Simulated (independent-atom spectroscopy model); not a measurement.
Simulated for a thin foil from relativistic binary-encounter-Bethe cross sections with tabulated yields, Coster-Kronig feeding and branching; no absorption or detector response. Only a fixed set of main lines is modelled (Kα, Kβ; from Sc Lℓ, Lη, Lα, Lβ1-4,6,15, Lγ1-3; from Gd Mα and Mβ, which are rough), and Siegbahn partners within 80 eV are merged at their weighted mean. Lines under 0.5 % are left out. Conditions: 200 keV beam, spectrum up to 10 keV.

Question: Every element of the compound shows at least one peak. Which elements are present, and in what ratio?

```
energy (keV)  relative intensity
       0.957                 3.6
       0.984                 1.5
       1.098                68.7
       1.125                31.3
       1.193                 3.9
       1.204                 1.6
       1.245                0.61
       1.379                36.3
       1.419                15.5
       1.490                 2.1
       2.307               100.0
       2.464                 6.2
       2.634                 2.7
       2.806                0.83
       2.984                73.4
       3.151                27.9
       3.223                 6.9
       3.256                0.52
       3.348                 6.7
       3.520                 2.6
       3.747                 1.2
       9.243                63.3
```

In this model the signal per atom, relative to the largest, is 0.936 for the peak at 1.098, 0.988 for the peak at 1.379, 0.908 for the peak at 2.307, 1.00 for the peak at 2.984.

Answer: Ga₂Ag₂SeS₃. Assignments: 0.957 Ga Lℓ, 0.984 Ga Lη, 1.098 Ga Lα1,2, 1.125 Ga Lβ1, 1.193 Ga Lβ3,4, 1.204 Se Lℓ, 1.245 Se Lη, 1.379 Se Lα1,2, 1.419 Se Lβ1, 1.490 Se Lβ3,4, 2.307 S Kα1,2, 2.464 S Kβ1,3, 2.634 Ag Lℓ, 2.806 Ag Lη, 2.984 Ag Lα1,2, 3.151 Ag Lβ1, 3.223 Ag Lβ3,4, 3.256 Ag Lβ6, 3.348 Ag Lβ2,15, 3.520 Ag Lγ1, 3.747 Ag Lγ2,3, 9.243 Ga Kα1,2. Intensity over signal per atom gives Ga 68.7/0.936 ≈ 73, Se 36.3/0.988 ≈ 37, S 100.0/0.908 ≈ 110, Ag 73.4/1.00 ≈ 73, in the ratio 2 : 1 : 3 : 2.
